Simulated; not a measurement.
## PbSe under changes of volume

One of the cells (27.098 Å³/atom); the others are scaled copies at fixed shape and fractional positions:

```
CELL_PARAMETERS angstrom
3.78432 0.00000 0.00000
0.00000 3.78432 0.00000
0.00000 0.00000 3.78432
ATOMIC_POSITIONS crystal
Pb 0.00000 0.00000 0.00000
Se 0.50000 0.50000 0.50000
```

Measurements of this composition are mostly on another form, of space group No. 225.

| Item | Value |
| --- | --- |
| Program | unnamed code |
| Functional | r2SCAN |
| Potentials or basis | all-electron LAPW, scalar-relativistic |
| Cutoff | 156 eV (chosen from the basis error) |
| Basis error allowed | 0.001 eV/atom |
| k mesh | 7 × 7 × 7 |
| Occupations | fermi-dirac, width 0.05 eV |
| Spin | no spin polarisation |

```tsv
volume (Å³/atom)	energy over the lowest point (meV/atom)	pressure (GPa)
25.472	?	?
26.014	2.95	1.4
26.556	0.00	0.3
27.098	0.45	-0.7
27.640	4.18	-1.7
28.182	10.98	-2.5
28.724	20.64	-3.3
```

**Question.** What does the run at 25.472 Å³/atom give?

**Answer.** Energy over the lowest point 9.48 meV/atom; pressure 2.6 GPa.

Worked out: A Birch-Murnaghan fit of order 3 (a polynomial in V^(-2/3)) to the other rows has its minimum at 26.75 Å³/atom with B0 = V·E''(V) = 49 GPa (rough, since the energies scatter). It gives 9.55 meV/atom at 25.472 Å³/atom, against the run's 9.48, and -dE/dV = 2.5 GPa, against 2.6.

Energies are extrapolated to zero smearing.

Time and hardware: 7 timed runs behind this (r2SCAN single point; inputs of 2 atoms) needed 10 to 12 s of wall time each (median 11 s), on one thread of Arm Neoverse V1. Launch command: `dft run input.yaml --threads 1 --pin off --max-ram 3072MiB --backend cpu --events-out ev --progress --plain --runs-dir out`. The hosts were shared, so the times are rough. The program was a development build.
